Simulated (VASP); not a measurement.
The system is Ta2Be.

```
Ta Be
1.0
    -3.00945    3.00945    2.45116
     3.00945   -3.00945    2.45116
     3.00945    3.00945   -2.45116
Ta Be
4 2
Direct
  0.16020 0.33980 0.50000
  0.33980 0.83980 0.17960
  0.66020 0.16020 0.82040
  0.83980 0.66020 0.50000
  0.75000 0.75000 0.00000
  0.25000 0.25000 0.00000
```

The cell comes from a database or a generator and needn't be the stable form of this composition.

- Program: VASP 6.6.1
- Task: single point
- Functional: PBE
- Potentials or basis: VASP PAW PBE potentials, release 64 (Ta_pv, Be)
- Cutoff: 520 eV
- k mesh: 7 × 7 × 7
- Occupations: fermi-dirac, width 0.05 eV
- Spin: no spin polarisation

On this cell: pressure 1.4 GPa; largest force 0.120 eV/Å; band gap on the k mesh none (metal or under the smearing width).

The same run follows on a disturbed copy (atoms moved at random, drawn with an rms of 0.05 Å):

```xyz
6
Lattice="-3.0094 3.0094 2.4512 3.0094 -3.0094 2.4512 3.0094 3.0094 -2.4512" Properties=species:S:1:pos:R:3 pbc="T T T"
Ta    2.0640    0.9644    0.0016
Ta    2.0225   -1.0129    2.4225
Ta    1.0135    3.9685   -0.0041
Ta    1.0097    2.0092    2.5046
Be    0.0217   -0.0070    3.6200
Be    0.0296    0.0022    1.1831
```

What changes?

The energy (extrapolated to zero smearing) moves by +12.1 meV/atom; pressure 1.7 GPa; largest force 0.807 eV/Å; band gap on the k mesh none (metal or under the smearing width).

Forces in eV/Å, atoms in the order of the input:
```
Ta   0.189 -0.273 -0.021
Ta   0.589  0.447  0.133
Ta  -0.559 -0.251 -0.224
Ta  -0.218  0.356 -0.690
Be  -0.001 -0.204  0.496
Be   0.001 -0.075  0.307
```

Stress tensor (GPa, compression positive):
```
 1.75 -0.15  0.66
-0.15  1.48 -0.23
 0.66 -0.23  1.75
```

Cost: of two timed runs behind this (PBE single point; inputs of 6 atoms), the shorter took 75 s of wall time and the longer 5.8 min, on one MPI rank of AMD EPYC 9R45 (Zen 5). Launch command: `mpirun -np 1 vasp_std > vasp.out`. The hosts were shared with other jobs, which can slow a run.
